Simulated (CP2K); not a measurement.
Ta2O5:

```
CELL_PARAMETERS angstrom
3.67700 0.00000 0.00000
0.00000 3.89700 0.00000
0.00000 0.00000 6.21700
ATOMIC_POSITIONS crystal
Ta 0.00000 0.00000 0.00000
Ta 0.50000 0.00000 0.50000
O 0.00000 0.50000 0.00000
O 0.50000 0.00000 0.00000
O 0.50000 0.50000 0.50000
O 0.00000 0.00000 0.68100
O 0.00000 0.00000 0.31900
```

Base run:

| Quantity | Value |
| --- | --- |
| Program | CP2K 2026.2 |
| Functional | PBE |
| Dispersion | rVV10 |
| Potentials or basis | POTENTIAL_UZH Ta GTH-PBE-q13, O GTH-PBE-q6; DZVP-MOLOPT-PBE-GTH basis |
| Density cutoff | 8163 eV |
| k mesh | 6 × 5 × 4 |
| Occupations | fermi-dirac, width 0.05 eV |
| Spin | no spin polarisation |

Its results: band gap on the k mesh 0.24 eV, indirect (least direct gap 0.42 eV); pressure 2.5 GPa; largest force 0.711 eV/Å.

Task: After a change of settings the same cell gave: band gap on the k mesh 0.24 eV, indirect (least direct gap 0.43 eV); pressure 3.8 GPa; largest force 0.710 eV/Å. Which change was it?
A. dispersion from rVV10 to D3
B. dispersion from rVV10 to none
C. dispersion from rVV10 to D3(BJ)+ATM
D. dispersion from rVV10 to D4

Result: B.

Dispersion adds attraction, which lowers the pressure at fixed volume.

Caveats: spin-orbit coupling is left out, which moves the levels of the heavy elements; an odd mesh through Γ misses points on the zone boundary, where band edges often lie; the basis of atomic orbitals isn't converged, which shifts pressures, moduli and gaps.

Cost: 6 timed runs behind this (inputs of 7 atoms) took 82 s to 2.3 min of wall time each (median 84 s), on one thread of Arm Neoverse V1. For example: PBE single point, 82 s; PBE+D3(BJ) single point, 83 s; PBE+D3 single point, 83 s; PBE+D4 single point, 84 s. Launch command: `OMP_NUM_THREADS=1 cp2k.psmp -i ta2o5_scf.inp -o ta2o5_scf.out`. This isn't a like-for-like benchmark. The hosts were shared with other jobs.
